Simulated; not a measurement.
TePt:

```xyz
4
Lattice="1.9816 1.1441 6.6610 -1.9816 1.1441 6.6610 0.0000 -2.2881 6.6610" Properties=species:S:1:pos:R:3 pbc="T T T"
Pt    0.0000    0.0000    2.5911
Pt    0.0000    0.0000   17.3920
Te    0.0000    0.0000    8.0332
Te    0.0000    0.0000   11.9499
```

Below is the output of the program for this cell. Logs are shortened: lines on timing, memory, paths and dates and some standing lists are left out, and cuts for length are marked.

```text
Warning: RAYON_NUM_THREADS=2 ignored (pool sized by the plan → 2); use --threads N
basis.fft_grid_basis auto: the FFT boxes are laid along the combinations [[1, -1, 0], [0, 1, 0], [0, -1, 1]] of the cell's own vectors, 3.963, 7.043 and 3.963 Å long. The dense box has 27×48×27 points. Along the cell's own vectors, as sized, it would have 48×48×48, 3.16 times as many. Of the 12 symmetry operations that the crystal satisfies within crystal.symmetry.tolerance (time reversal apart; of a slab, those that keep its plane) the dense box along the cell's own vectors carries 12, and the one as laid loses 8 of those. basis.fft_grid_basis: typed keeps the cell's own vectors: state it where this run's energies or levels are differenced outside the engine with another run's, or held beside a run that keeps those vectors. Those combinations have planes normal to reciprocal vector 3, as the cell's own vectors have. Each planar average written beside output.write_density, output.write_potential has a row for each plane of the box: 27. The volumetric files lie along those combinations, not along the cell's own vectors: a cube or XSF file states them, and fields.json those of NumPy files.
Engine: dft, x86_64-unknown-linux-gnu
Pseudopotentials: kind: paw
Pseudopotential: Pt, paw, valence charge 18, recommended cutoff 420 eV (normal), Pt.paw
Pseudopotential: Te, paw, valence charge 16, recommended cutoff 420 eV (normal), Te.paw
Functional definition: PBE
  parameter kappa = 0.804
  parameter beta = 0.06672455060314922
  exchange = pbe_x(kappa = kappa, mu = beta*pi^2/3)
  correlation = pbe_c(beta = beta)
Crystal: 4 atoms, lattice volume = 90.604 Å³
Basis set: ecut = 420 eV, 1775 PW (Γ), FFT grids on a1−a2, a2, −a2+a3, exchange–correlation on 54×96×54 points (8 copies of the dense FFT grid, shifted against one another)
Bands: 41, of which v1, the nominal top of the filled ones, is band 34 counted from 1 (33 counted from 0)
Symmetry: 12 space group operations
Space group: R-3m (ITA 166), of the structure as read, at distance tolerance 4.5e-5 Å
[... 26 lines left out ...]
--- Per-component energies (eV) ---
  E_band       = -924.633307
  E_kinetic    = 1641.845047
  E_local      = -6983.881297  (includes V_loc(G=0)·N_el)
  E_nonlocal   = -221.463653
  E_hartree    = 3397.751728
  E_xc         = -774.316927
  E_vxc        = -816.936324  (∫ρ·V_xc dr)
  E_paw        = -28234.247721  (= ΣΔE_a)
  E_vpaw       = -1339.704973  (= ΣTr[D̂ρ^β])
  E_aug_tail   = -0.000030  (compensation charges beyond the density's cutoff)
  E_ewald      = -7832.910720
  E_smearing   = -0.000220  (= −TS)
  E_closure    = 0.000000  (closes the sum)
  Σ components = -39007.223794   (vs F -39007.223794, Δ=0.00e0)
--- Forces (eV/Å), atoms counted from 1 ---
  atom   1  Pt     0.00000000     0.00000000     0.13210572
  atom   2  Pt     0.00000000    -0.00000000    -0.13210572
  atom   3  Te     0.00000000     0.00000000    -0.34823172
  atom   4  Te     0.00000000    -0.00000000     0.34823172
  max |Σ_I F_I| component: 5.55e-17 eV/Å
--- Stress (GPa, compression-positive) ---
        5.424573       0.000000       0.000000
        0.000000       5.424573       0.000000
        0.000000       0.000000       4.140184
  P = ⅓ Tr σ = 4.9964 GPa (49.964 kbar)
--- Band table (eV; the first three rows and the last of 65) ---
  k-point 0: bands = ["-83.8250", "-83.8036", "-38.1795", "-38.1795", "-38.0500", "-38.0500", "-38.0050", "-37.9034", "-22.7781", "-22.7781", "-22.7744", "-22.7744", "-22.7519", "-22.7519", "-22.7493", "-22.7493", "-22.7432", "-22.7413", "1.2588", "2.8100", "7.7870", "9.0898", "9.0898", "9.7615", "9.7615", "10.1977", "11.5390", "11.5390", "12.5960", "12.5960", "12.8390", "15.2851", "15.2851", "15.4460", "15.8975", "17.4608", "17.4608", "19.2446", "20.6899", "20.9910", "20.9910"]
  k-point 1: bands = ["-83.8243", "-83.8043", "-38.1818", "-38.1795", "-38.0663", "-38.0479", "-37.9892", "-37.9038", "-22.7781", "-22.7777", "-22.7746", "-22.7739", "-22.7522", "-22.7520", "-22.7495", "-22.7489", "-22.7429", "-22.7409", "1.4191", "2.8655", "7.9495", "9.1243", "9.1650", "9.5529", "9.9641", "10.2584", "11.1616", "11.3064", "12.5696", "12.6155", "12.9072", "14.0165", "15.1957", "15.7219", "16.3330", "16.8509", "17.0418", "19.8833", "20.2561", "20.9031", "21.4086"]
  k-point 2: bands = ["-83.8223", "-83.8063", "-38.1873", "-38.1792", "-38.0917", "-38.0432", "-37.9646", "-37.9057", "-22.7782", "-22.7767", "-22.7751", "-22.7727", "-22.7531", "-22.7521", "-22.7499", "-22.7480", "-22.7420", "-22.7400", "1.8485", "3.0202", "8.2325", "8.7382", "9.2608", "9.7307", "10.2647", "10.4976", "10.8796", "11.0764", "12.3158", "12.4565", "12.7362", "12.9670", "14.0581", "14.9183", "15.8358", "16.2846", "17.8773", "19.0233", "19.9861", "21.3569", "22.2253"]
  k-point 64: bands = ["-83.8250", "-83.8036", "-38.1795", "-38.1795", "-38.0500", "-38.0500", "-38.0050", "-37.9034", "-22.7781", "-22.7781", "-22.7743", "-22.7743", "-22.7524", "-22.7524", "-22.7489", "-22.7489", "-22.7439", "-22.7407", "1.8354", "1.9503", "9.1155", "9.1171", "9.1171", "9.7002", "9.7002", "9.7571", "11.5536", "11.5536", "12.6127", "12.6127", "12.8898", "12.9774", "15.8520", "15.8520", "16.5561", "16.5561", "18.1275", "19.1975", "19.4088", "21.4167", "21.4167"]
```

Problem. Write the input and the command behind it.

Solution. Single point with PBE, no spin polarisation. The files as run (others can give the same):

input.yaml
```yaml
crystal:
  lattice:
    - [1.9815661262, 1.1440577364, 6.6610334788]
    - [-1.9815661262, 1.1440577364, 6.6610334788]
    - [0.0, -2.2881154728, 6.6610334788]
  atoms:
    - { symbol: Pt, position: [0.1296666667, 0.1296666667, 0.1296666667] }
    - { symbol: Pt, position: [0.8703333333, 0.8703333333, 0.8703333333] }
    - { symbol: Te, position: [0.402, 0.402, 0.402] }
    - { symbol: Te, position: [0.598, 0.598, 0.598] }
hamiltonian:
  xc: pbe
  pseudopotentials: { kind: paw }
kpoints:
  mp_grid: { grid: [8, 8, 8] }
scf:
  occupations: { method: gaussian, width: 0.013 }
output:
  forces: true
  stress: true
  eigenvalues: true
  write_density: true
  write_potential: true
  elf: true
  volumetric_format: npy
```

Potentials or basis: built-in PAW.
Run with:
```console
$ dft run input.yaml --threads 2 --pin off --max-ram 5632MiB --backend cpu --events-out ev --progress --plain --runs-dir out
```

Cost: the PBE single point behind this (4 atoms in its input) took 6.3 s on 2 threads of Intel Xeon Platinum 8488C (Sapphire Rapids), with a peak memory of 0.55 GiB. The host was shared, so the time is rough. The program was a development build.
